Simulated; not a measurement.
Input

```yaml
crystal:
  lattice:
    - [-1.9351992284, 1.9383128521, 1.5788743287]
    - [1.9383128521, -1.9351992284, 1.5788743287]
    - [1.9354824118, 1.9354824118, -1.5751000937]
  atoms:
    - { symbol: Pa, position: [0.0, 0.0, 0.0] }
hamiltonian:
  xc: rpbe
  pseudopotentials:
    kind: paw_fr
    paw:
      Pa: "pseudopotentials/Pa.paw"
basis:
  ecutwfc: 420
  fft_grid_basis: typed
kpoints:
  mp_grid: { grid: [13, 13, 11], shift: [0, 0, 0] }
magnetization:
  noncollinear: true
  spin_orbit: true
scf:
  occupations: { method: fermi_dirac, width: 0.1 }
```

Output

```
band count auto-derived: 32 (N_el = 13.0; filled up to band 13; 22 by the electrons, moments and atoms)
Engine: dft, aarch64-unknown-linux-gnu
Pseudopotentials: kind: paw_fr
Pseudopotential: Pa, paw_fr, valence charge 13, recommended cutoff 420 eV (normal) 
Functional definition: RPBE
  parameter kappa = 0.804
  parameter beta = 0.06672455060314922
  exchange = rpbe_x(kappa = kappa, mu = beta*pi^2/3)
  correlation = pbe_c(beta = beta)
non-collinear run that drives no moment, with spin-orbit: no starting moment large enough to seed its density (crystal.atoms[].spin), no starting occupations that ask for one, no magnetisation constraint and no magnetic field, so the semilocal B_xc is pinned to zero
Crystal: 1 atoms, lattice volume = 23.693 Å³
Basis set: ecut = 420 eV, 449 PW (Γ)
Bands: 32, of which v1, the nominal top of the filled ones, is band 13 counted from 1 (12 counted from 0)
Symmetry: 4 space group operations + 4 with time reversal
Magnetic group: BNS 12.59 (UNI 66), of the structure as read, at distance tolerance 2.9e-5 Å
k-points: 504 of 1859
Projection manifold: j_resolved (fully-relativistic pseudo-atomic orbitals)
Non-local potential: Pa, projectors of the file, l = 0: 3, l = 1: 4, l = 2: 4, l = 3: 6
PAW form: soft (Blöchl's): semilocal exchange-correlation on the pseudo side does not see the compensation charge
PAW frozen core: Pa, regenerated for the run's functional, and the local potential with it (the file was generated under x = pbe(κ = 0.804, μ = 0.2195149727645171), c = pbe(β = 0.06672455060314922))
PAW one-centre angular grid: Pa, 590 points (default); XC on 64 Gauss nodes
Initial density: superposition of atomic densities (chi_scale 0.1, normalization cell)
Initial wavefunctions: pseudopotential atomic-orbital guess
Functional: x = rpbe, c = pbe(β = 0.06672455060314922)
SCF iter   1: F=—  HF=-13745.655226 eV  |F-HF|=—  |Δ(HF+E_count)|=         —  Δρ=7.95e-2  dr2=1.80e0  dr2_m=0.00e0 (ungated)  ethr=3.10e-3  |M|=0.00e0 ∫|m|=0.00e0 μB  |m|>n=0.0e0 m-floor=0.0e0 τ_xc=0.0e0  β_m=0.30  ⟨swp⟩=5.7  Hψ=42204  notcnv=0  defer=242
SCF iter   2: F=—  HF=-13745.343680 eV  |F-HF|=—  |Δ(HF+E_count)|=   3.12e-1  Δρ=5.20e-2  dr2=7.76e-1  dr2_m=0.00e0 (ungated)  ethr=3.10e-3  |M|=0.00e0 ∫|m|=0.00e0 μB  |m|>n=0.0e0 m-floor=0.0e0 τ_xc=0.0e0  β_m=0.56  ⟨swp⟩=2.2  Hψ=13779  notcnv=0  defer=2054
SCF iter   3: F=—  HF=-13745.105991 eV  |F-HF|=—  |Δ(HF+E_count)|=   2.38e-1  Δρ=1.38e-2  dr2=4.02e-2  dr2_m=0.00e0 (ungated)  ethr=3.10e-3  |M|=0.00e0 ∫|m|=0.00e0 μB  |m|>n=0.0e0 m-floor=0.0e0 τ_xc=0.0e0  β_m=0.75  ⟨swp⟩=2.4  Hψ=14250  notcnv=0  defer=2050
SCF iter   4: F=—  HF=-13745.113565 eV  |F-HF|=—  |Δ(HF+E_count)|=   7.57e-3  Δρ=4.70e-3  dr2=5.94e-3  dr2_m=0.00e0 (ungated)  ethr=3.09e-4  |M|=0.00e0 ∫|m|=0.00e0 μB  |m|>n=0.0e0 m-floor=0.0e0 τ_xc=0.0e0  β_m=0.72  ⟨swp⟩=2.3  Hψ=15008  notcnv=0  defer=1788
SCF iter   5: F=—  HF=-13745.111925 eV  |F-HF|=—  |Δ(HF+E_count)|=   1.64e-3  Δρ=7.12e-4  dr2=1.28e-4  dr2_m=0.00e0 (ungated)  ethr=4.57e-5  |M|=0.00e0 ∫|m|=0.00e0 μB  |m|>n=0.0e0 m-floor=0.0e0 τ_xc=0.0e0  β_m=0.76  ⟨swp⟩=2.7  Hψ=10815  notcnv=0  defer=1766
SCF iter   6: F=—  HF=-13745.111899 eV  |F-HF|=—  |Δ(HF+E_count)|=   2.67e-5  Δρ=9.04e-5  dr2=1.53e-6  dr2_m=0.00e0 (ungated)  ethr=9.82e-7  |M|=0.00e0 ∫|m|=0.00e0 μB  |m|>n=0.0e0 m-floor=0.0e0 τ_xc=0.0e0  β_m=0.71  ⟨swp⟩=2.4  Hψ=10606  notcnv=0  defer=1766
SCF iter   7: F=—  HF=-13745.111899 eV  |F-HF|=—  |Δ(HF+E_count)|=   3.80e-7  Δρ=3.73e-5  dr2=3.40e-7  dr2_m=0.00e0 (ungated)  ethr=7.69e-10  |M|=0.00e0 ∫|m|=0.00e0 μB  |m|>n=0.0e0 m-floor=0.0e0 τ_xc=0.0e0  β_m=0.73  ⟨swp⟩=3.0  Hψ=16615  notcnv=0
SCF iter   8: F=-13745.111899 eV  HF=-13745.111899 eV  |F-HF|=3.96e-9  |Δ(HF+E_count)|=   7.22e-8  Δρ=4.97e-6  dr2=5.78e-9  dr2_m=0.00e0 (ungated)  ethr=7.69e-10  |M|=0.00e0 ∫|m|=0.00e0 μB  |m|>n=0.0e0 m-floor=0.0e0 τ_xc=0.0e0  ⟨swp⟩=2.0  Hψ=13470  notcnv=0
SCF 1 converged in 8 iterations: F = -13745.111899 eV  dr2 = 5.78e-9
SCF converged after 8 iterations
Magnetization: |M| = 0.0000 μB,  M = (+0.0000, +0.0000, +0.0000) μB
Absolute magnetization: 0.0000 μB (∫|m|)
  site 0: m = (+0.0000, +0.0000, +0.0000) μB, |m| = 0.0000 μB  (R = 1.30 Å)
Free energy (F): -13745.111899 eV
Harris-Foulkes:  -13745.111899 eV  (|F-HF|=3.96e-9)
Internal energy: -13745.036075 eV  (E = F + TS)
E sigma→0 (E₀):  -13745.073987 eV
Entropy (-TS):   -0.075824 eV (-75.824 meV/atom)
Fermi energy:    21.273976 eV
--- Per-component energies (eV) ---
  E_band       = 73.745652
  E_kinetic    = 253.407357
  E_local      = -261.894906  (includes V_loc(G=0)·N_el)
  E_nonlocal   = 188.217966
  E_hartree    = 88.138031
  E_xc         = -236.909100
  E_vxc        = -180.580009  (∫ρ·V_xc dr)
  E_paw        = -12554.439035  (= ΣΔE_a)
  E_vpaw       = -101.682162  (= ΣTr[D̂ρ^β])
  E_aug_tail   = 0.000003  (compensation charges beyond the density's cutoff)
  E_ewald      = -1221.522986
  E_core_change = -0.033405  (= ΣΔE_core)
  E_smearing   = -0.075824  (= −TS)
  E_closure    = 0.000000  (closes the sum)
  Σ components = -13745.111899   (vs F -13745.111899, Δ=0.00e0)
```

Time and hardware: the run behind this took 11 s (wall time) on 4 threads (processor not recorded). The program was a development build.
